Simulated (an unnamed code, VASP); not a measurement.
## Cross-check of Ta3Sb between VASP and the unnamed code

Wanted: the spread between two codes on one cell, functional and k mesh. The structure shown comes from an earlier run, which isn't shown and may have moved the atoms alone.

Calculated with the unnamed code; plane waves, with VASP 6.6.1 beside it; PBEsol.

## (1) Starting point

The structure is cubic, space group Pm-3n (No. 223). The conventional cell has a = 5.237 Å, b = 5.237 Å, c = 5.237 Å, α = 90.00°, β = 90.00°, γ = 90.00°. Nearest to Ta lie 2 Ta at 2.62 Å and 4 Sb at 2.93 Å. Sb has 12 Ta at 2.93 Å nearest. Farther neighbours are not listed.

## (2) the unnamed code: elastic constants, PBEsol

The unnamed code runs on its default PAW (the set named soft_2) files.

Elastic constants are differences of stresses under small strains, so they test the stress and the mesh.

Input file input.yaml:

```yaml
crystal:
  lattice:
    - [5.2374406503, 0.0, 0.0]
    - [0.0, 5.2374406503, 0.0]
    - [0.0, 0.0, 5.2374406503]
  atoms:
    - { symbol: Ta, position: [0.25, 0.0, 0.5] }
    - { symbol: Ta, position: [0.5, 0.75, 0.0] }
    - { symbol: Ta, position: [0.75, 0.0, 0.5] }
    - { symbol: Ta, position: [0.5, 0.25, 0.0] }
    - { symbol: Ta, position: [0.0, 0.5, 0.75] }
    - { symbol: Ta, position: [0.0, 0.5, 0.25] }
    - { symbol: Sb, position: [0.0, 0.0, 0.0] }
    - { symbol: Sb, position: [0.5, 0.5, 0.5] }
kpoints:
  mp_grid: { grid: [4, 4, 4] }
hamiltonian:
  xc: pbesol
scf:
  occupations: { method: methfessel_paxton, width: 0.25 }
output:
  forces: true
  stress: true
  eigenvalues: true
elastic:
  mode: relaxed_ion
  stencil: two_point
  amplitude: 0.01
```

Launch:

```console
dft run input.yaml --threads 4 --pin off --max-ram 16384MiB --backend cpu --events-out ev --progress --plain --runs-dir out
```

Numbers of over 12 decimals in the logs are rounded to 6 here.

What it wrote:

```text
Engine: dft, x86_64-unknown-linux-gnu
Pseudopotentials: kind: paw
Pseudopotential: Ta, paw, valence charge 13, recommended cutoff 420 eV (normal), Ta.paw
Pseudopotential: Sb, paw, valence charge 15, recommended cutoff 420 eV (normal), Sb.paw
Functional definition: PBEsol
  exchange = pbesol_x
  correlation = pbesol_c
Crystal: 8 atoms, lattice volume = 143.667 Å³
Basis set: ecut = 420 eV, 2801 PW (Γ), exchange–correlation on 72×72×72 points (8 copies of the dense FFT grid, shifted against one another)
Bands: 65, of which v1, the nominal top of the filled ones, is band 54 counted from 1 (53 counted from 0)
Symmetry: 48 space group operations
Space group: Pm-3n (ITA 223), of the structure as read, at distance tolerance 5.2e-5 Å
k-points: 10 of 64
Non-local potential: Ta, projectors of the file, l = 0: 3, l = 1: 2, l = 2: 2, l = 3: 1
Non-local potential: Sb, projectors of the file, l = 0: 2, l = 1: 2, l = 2: 2, l = 3: 2
PAW form: soft (Blöchl's): semilocal exchange-correlation on the pseudo side does not see the compensation charge
PAW frozen core: Ta, regenerated for the run's functional, and the local potential with it (the file was generated under x = pbe(κ = 0.804, μ = 0.219515), c = pbe(β = 0.066725))
PAW frozen core: Sb, regenerated for the run's functional, and the local potential with it (the file was generated under x = pbe(κ = 0.804, μ = 0.219515), c = pbe(β = 0.066725))
PAW one-centre angular grid: Ta, 590 points (default); XC on 64 Gauss nodes
PAW one-centre angular grid: Sb, 590 points (default); XC on 64 Gauss nodes
Initial density: superposition of atomic densities (neutral atoms: chi_scale 0, normalization atom), corrected by the library's trained network
Initial wavefunctions: pseudopotential atomic-orbital guess
Functional: x = pbesol(κ = 0.804, μ = 0.123457), c = pbesol(β = 0.046)
SCF iter   1: F=—  HF=-71656.420395 eV  |F-HF|=—  |Δ(HF+E_count)|=         —  Δρ=5.53e-3  dr2=3.85e-2  ethr=1.77e-3  ⟨swp⟩=5.7  Hψ=2437  notcnv=0
preconditioner: auto → Kerker (q_TF=auto, 2.602 Å⁻¹)  [metal: Δε(μ)=0.162 eV  Ē_g=5.891 eV  σ=0.250 eV  W_gap=0.46  n_scr=32 (ndim 8)  ℏωp=19.6 eV  f_vac=0.000  D(μ)=2.39/eV (n_scr^D=18)]
SCF iter   2: F=—  HF=-71656.410032 eV  |F-HF|=—  |Δ(HF+E_count)|=   1.04e-2  S|Δr|=    0.00e0  Δρ=3.19e-3  dr2=1.39e-2  ethr=3.56e-5  ⟨swp⟩=1.2  Hψ=805  notcnv=0
SCF iter   3: F=—  HF=-71656.404941 eV  |F-HF|=—  |Δ(HF+E_count)|=   5.09e-3  S|Δr|=    0.00e0  Δρ=4.06e-4  dr2=3.21e-4  ethr=1.29e-5  ⟨swp⟩=2.0  Hψ=807  notcnv=0
SCF iter   4: F=—  HF=-71656.404839 eV  |F-HF|=—  |Δ(HF+E_count)|=   1.03e-4  S|Δr|=    0.00e0  Δρ=1.23e-4  dr2=1.86e-5  ethr=2.97e-7  ⟨swp⟩=2.4  Hψ=1001  notcnv=0
SCF iter   5: F=—  HF=-71656.404979 eV  |F-HF|=—  |Δ(HF+E_count)|=   1.41e-4  S|Δr|=    0.00e0  Δρ=1.38e-5  dr2=2.86e-7  ethr=1.72e-8  ⟨swp⟩=2.0  Hψ=811  notcnv=0
SCF iter   6: F=—  HF=-71656.404983 eV  |F-HF|=—  |Δ(HF+E_count)|=   3.46e-6  S|Δr|=    0.00e0  Δρ=2.98e-6  dr2=7.43e-9  ethr=2.64e-10  ⟨swp⟩=2.0  Hψ=823  notcnv=0
SCF iter   7: F=—  HF=-71656.404983 eV  |F-HF|=—  |Δ(HF+E_count)|=  9.46e-10  S|Δr|=    0.00e0  Δρ=3.44e-7  dr2=9.96e-11  ethr=6.88e-12  ⟨swp⟩=2.0  Hψ=1098  notcnv=0
SCF iter   8: F=—  HF=-71656.404983 eV  |F-HF|=—  |Δ(HF+E_count)|=  1.46e-11  S|Δr|=    0.00e0  Δρ=5.16e-8  dr2=2.44e-12  ethr=9.23e-14 (applied; sched 1.00e-12)  ⟨swp⟩=2.0  Hψ=837  notcnv=0  defer=6
SCF iter   9: F=-71656.404983 eV  HF=-71656.404983 eV  |F-HF|=2.91e-11  |Δ(HF+E_count)|=    0.00e0  S|Δr|=    0.00e0  Δρ=9.48e-9  dr2=9.89e-14  ethr=1.00e-12  ⟨swp⟩=10.9  Hψ=2845  notcnv=0
SCF 1 converged in 9 iterations: F = -71656.404983 eV  dr2 = 9.89e-14
  greatest PAW one-centre occupation: 1.000 electrons in one spin orbital (limit 2), on the Ta atom at site 5 (counted from 0), in its partial waves of l = 0
Crystal: 8 atoms, lattice volume = 142.230 Å³
Basis set: ecut = 420 eV, 2785 PW (Γ), exchange–correlation on 72×72×72 points (8 copies of the dense FFT grid, shifted against one another)
Symmetry: 16 space group operations
k-points: 18 of 64
Initial density: handed on by an earlier stage of this run
Initial wavefunctions: pseudopotential atomic-orbital guess (no wavefunctions were taken with the density)
iter 1 solved again at ethr=3.26e-4 eV; its pass at ethr=3.10e-3 eV (dr2=3.52e-1 eV) is discarded
[...]
preconditioner: auto → Kerker (q_TF=auto, 2.606 Å⁻¹)  [metal: Δε(μ)=0.028 eV  Ē_g=5.987 eV  σ=0.250 eV  W_gap=0.09  n_scr=32 (ndim 8)  ℏωp=19.7 eV  f_vac=0.000  D(μ)=2.27/eV (n_scr^D=10)]
[...]
SCF iter   6: F=-71656.402358 eV  HF=-71656.402358 eV  |F-HF|=1.46e-11  |Δ(HF+E_count)|=  2.91e-11  S|Δr|=    0.00e0  Δρ=1.12e-8  dr2=8.27e-14  ethr=1.00e-12  ⟨swp⟩=4.0  Hψ=5595  notcnv=0
SCF 20 converged in 6 iterations: F = -71656.402358 eV  dr2 = 8.27e-14
relax step   4: F+E_penalty+E_count = -71656.40235752 eV  Δ(F+E_penalty+E_count) = -4.648e-8 eV  max|allowed force component| = 6.869e-6 eV/Å  Δτ_max = 0.0001 Å  (6 SCF iters, accepted)
iter 1 solved again at ethr=1.00e-12 eV; its pass at ethr=3.10e-3 eV (dr2=6.32e-11 eV) is discarded
SCF iter   1: F=—  HF=-71656.402225 eV  |F-HF|=—  |Δ(HF+E_count)|=         —  Δρ=4.47e-7  dr2=7.04e-11  ethr=1.00e-12  ⟨swp⟩=8.4  Hψ=6826  notcnv=0
SCF iter   2: F=—  HF=-71656.402358 eV  |F-HF|=—  |Δ(HF+E_count)|=   1.32e-4  S|Δr|=    0.00e0  Δρ=2.01e-7  dr2=1.22e-11  ethr=6.52e-14 (applied; sched 1.00e-12)  ⟨swp⟩=3.0  Hψ=3541  notcnv=0
SCF iter   3: F=—  HF=-71656.402358 eV  |F-HF|=—  |Δ(HF+E_count)|=    0.00e0  S|Δr|=    0.00e0  Δρ=1.39e-7  dr2=6.11e-12  ethr=1.13e-14 (applied; sched 1.00e-12)  ⟨swp⟩=1.0  Hψ=1365  notcnv=0
SCF iter   4: F=—  HF=-71656.402358 eV  |F-HF|=—  |Δ(HF+E_count)|=  1.46e-11  S|Δr|=    0.00e0  Δρ=7.83e-8  dr2=2.11e-12  ethr=5.66e-15 (applied; sched 1.00e-12)  ⟨swp⟩=1.0  Hψ=1365  notcnv=0
SCF iter   5: F=—  HF=-71656.402358 eV  |F-HF|=—  |Δ(HF+E_count)|=  1.46e-11  S|Δr|=    0.00e0  Δρ=5.35e-8  dr2=1.01e-12  ethr=1.95e-15 (applied; sched 1.00e-12)  ⟨swp⟩=1.0  Hψ=1366  notcnv=0
SCF iter   6: F=—  HF=-71656.402358 eV  |F-HF|=—  |Δ(HF+E_count)|=  2.91e-11  S|Δr|=    0.00e0  Δρ=3.59e-8  dr2=4.50e-13  ethr=9.32e-16 (applied; sched 1.00e-12)  ⟨swp⟩=1.0  Hψ=1365  notcnv=0
SCF iter   7: F=—  HF=-71656.402358 eV  |F-HF|=—  |Δ(HF+E_count)|=  2.91e-11  S|Δr|=    0.00e0  Δρ=2.42e-8  dr2=2.04e-13  ethr=4.17e-16 (applied; sched 1.00e-12)  ⟨swp⟩=1.0  Hψ=1365  notcnv=0
SCF iter   8: F=-71656.402358 eV  HF=-71656.402358 eV  |F-HF|=0.00e0  |Δ(HF+E_count)|=  2.91e-11  S|Δr|=    0.00e0  Δρ=1.16e-8  dr2=4.64e-14  ethr=1.00e-12  ⟨swp⟩=3.9  Hψ=3065  notcnv=0
SCF 21 converged in 8 iterations: F = -71656.402358 eV  dr2 = 4.64e-14
SCF converged after 9 iterations
Stability not checked: this state was not tested for a lower state beside it, because cold or Methfessel-Paxton smearing, or corrected tetrahedra, fill the levels in a way that the test cannot read (fill_not_monotonic; see scf.lower_state_search)
Free energy (F): -71656.404983 eV
Harris-Foulkes:  -71656.404983 eV  (|F-HF|=2.91e-11)
Internal energy: -71656.439757 eV  (E = F + TS)
E sigma→0 (E₀):  -71656.413676 eV
Entropy (-TS):   0.034774 eV (4.347 meV/atom)
Fermi energy:    18.893959 eV
--- Per-component energies (eV) ---
  E_band       = -714.080870
  E_kinetic    = 2628.201102
  E_local      = -5586.835531  (includes V_loc(G=0)·N_el)
  E_nonlocal   = 842.358958
  E_hartree    = 2262.273086
  E_xc         = -1583.346956
  E_vxc        = -1425.014026  (∫ρ·V_xc dr)
  E_paw        = -58645.356327  (= ΣΔE_a)
  E_vpaw       = -1697.338317  (= ΣTr[D̂ρ^β])
  E_aug_tail   = 0.000783  (compensation charges beyond the density's cutoff)
  E_ewald      = -11575.680465
  E_core_change = 1.945593  (= ΣΔE_core)
  E_smearing   = 0.034774  (= −TS)
  E_closure    = -0.000000  (closes the sum)
  Σ components = -71656.404983   (vs F -71656.404983, Δ=0.00e0)
--- Forces (eV/Å), atoms counted from 1 ---
  atom   1  Ta     0.00000000    -0.00000000     0.00000000
  atom   2  Ta     0.00000000    -0.00000000     0.00000000
  atom   3  Ta    -0.00000000     0.00000000     0.00000000
  atom   4  Ta    -0.00000000     0.00000000    -0.00000000
  atom   5  Ta    -0.00000000    -0.00000000     0.00000000
  atom   6  Ta    -0.00000000     0.00000000     0.00000000
  atom   7  Sb     0.00000000    -0.00000000     0.00000000
  atom   8  Sb    -0.00000000    -0.00000000     0.00000000
  max |Σ_I F_I| component: 1.21e-17 eV/Å
--- Stress (GPa, compression-positive) ---
       -0.005071       0.000000       0.000000
       -0.000000      -0.005071       0.000000
        0.000000       0.000000      -0.005071
  P = ⅓ Tr σ = -0.0051 GPa (-0.051 kbar)
--- Band table (eV; the first three rows and the last of 10) ---
  k-point 0: bands = [... 50 lower, 17.8739, 17.8739, 18.6393, 18.6393, 19.1307, 21.6755, 21.6755, 21.6755, ... 7 higher]
  k-point 1: bands = [... 50 lower, 17.7683, 17.8381, 18.5852, 18.6087, 20.1526, 20.3469, 21.3150, 21.3150, ... 7 higher]
  k-point 2: bands = [... 50 lower, 17.6413, 17.6413, 17.8740, 17.8740, 20.4040, 20.4040, 21.2939, 21.2939, ... 7 higher]
  k-point 9: bands = [... 50 lower, 18.6530, 18.6530, 18.7236, 18.7236, 18.7236, 18.7236, 18.7236, 18.7236, ... 7 higher]
--- Elastic constants: 2 strain directions × 2 members + reference (group order 48) ---
  dense FFT box of the reference and of every strained cell: 36×36×36
  strains applied: 11, 23; error gains: componentwise 1.00 (the most a stress slope's error grows in a printed constant), spectral 1.73 (1 for all six strains in a standard setting)
  C = ∂σ_k/∂η_j (tension-positive GPa; Voigt order 11 22 33 23 13 12):
       380.130    112.140    112.140     -0.000     -0.000     -0.000
       112.140    380.130    112.140     -0.000     -0.000     -0.000
       112.140    112.140    380.130     -0.000     -0.000     -0.000
        -0.000     -0.000     -0.000     59.558      0.000      0.000
         0.000      0.000     -0.000      0.000     59.558      0.000
        -0.000      0.000     -0.000      0.000      0.000     59.558
  reference stress σ⁰ (GPa):      0.005      0.005      0.005     -0.000     -0.000      0.000
  C* (energy form; C + prestress term) asymmetry max|C*_kj − C*_jk| = 1.158e-17 GPa — a small one proves nothing (zero by symmetry where the batch's group is 432, −43m or m−3m); a large one is finite-difference/SCF noise where every solve meets its electron count
  moduli (Voigt/Reuss/Hill, GPa): K = 201.47/201.47/201.47   G = 89.33/76.57/82.95   E = 218.83   ν = 0.319
  mechanically stable: yes (min eigenvalue of sym C = 59.56 GPa)
  strain η (Voigt 11):  stress-route row diagonal C_11 = 380.13 GPa, energy-path curvature d²(F+E_count+ΔE)/dδ²/Ω₀ = 379.95 GPa
         δ    σ_11 (GPa)             F (eV)   n_scf  n_hpsi   n_pw
    -1.000e-2      -3.9413      -71656.3876201       8   18130   2800   relax 4 steps, max|allowed force component| 3.13e-7 eV/Å
     1.000e-2       3.6613      -71656.3883588       8   18667   2849   relax 3 steps, max|allowed force component| 2.50e-6 eV/Å
  strain η (Voigt 23):  stress-route row diagonal C_44 = 59.56 GPa, energy-path curvature d²(F+E_count+ΔE)/dδ²/Ω₀ = 59.28 GPa
         δ    σ_23 (GPa)             F (eV)   n_scf  n_hpsi   n_pw
    -1.000e-2      -0.5956      -71656.4023575       8   21888   2821   relax 5 steps, max|allowed force component| 6.48e-6 eV/Å
     1.000e-2       0.5956      -71656.4023575       8   20744   2821   relax 4 steps, max|allowed force component| 6.87e-6 eV/Å
```

The job ended after 45 s (4 threads of Intel Xeon Platinum 8375C at 2.90GHz (Ice Lake), shared host; peak memory 0.7 GiB).

[end of part 1 of 2]

[Lines on the potential files, build, host, timing and source positions are cut from VASP's logs without a mark.]

[Logs are printed without paths, hosts, clocks, repeated set-up lines and the standing remarks that a program may print on its own settings, such as how far it seeks lower states.]

[Hosts, paths, dates, database ids (printed as entryN), source tags and the programs' standing remarks are cut or masked in the printed files.]

[VASP runs that did not converge can be left out without a line of their own.]
